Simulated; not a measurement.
Here is a calculation.

File input.yaml:

```yaml
crystal:
  lattice:
    - [3.02, 0.0, 0.0]
    - [-1.51, 2.6153967194, 0.0]
    - [0.0, 0.0, 3.05]
  atoms:
    - { symbol: W, position: [0.0, 0.0, 0.0] }
    - { symbol: B, position: [0.6666666667, 0.3333333333, 0.5] }
    - { symbol: B, position: [0.3333333333, 0.6666666667, 0.5] }
hamiltonian:
  xc: pbesol
  pseudopotentials: { kind: paw }
kpoints:
  mp_grid: { grid: [7, 7, 7] }
scf:
  occupations: { method: fermi_dirac, width: 0.05 }
output:
  forces: true
  stress: true
elastic:
  mode: clamped_ion
  stencil: two_point
```

Potentials or basis: built-in PAW.

Run with:

```console
$ dft run input.yaml --threads 2 --pin off --max-ram 5632MiB --backend cpu --events-out ev --progress --plain --runs-dir out
```

(1) Predict the Voigt bulk modulus.

(2) Predict the pressure.

(3) Predict the band gap on the k mesh.

## Answers

(1) 461 GPa.

(2) 29.1 GPa.

(3) none (metal or under the smearing width).

Caveat: the cell is more than 3 GPa from zero pressure, which shifts response properties; the pressure on the cell as given is tens of GPa; elastic constants of metals need much finer meshes, so these are rough; the PAW data sets come from PBE, with cores solved anew for the run's functional, which leaves a small shift of forces and pressure.
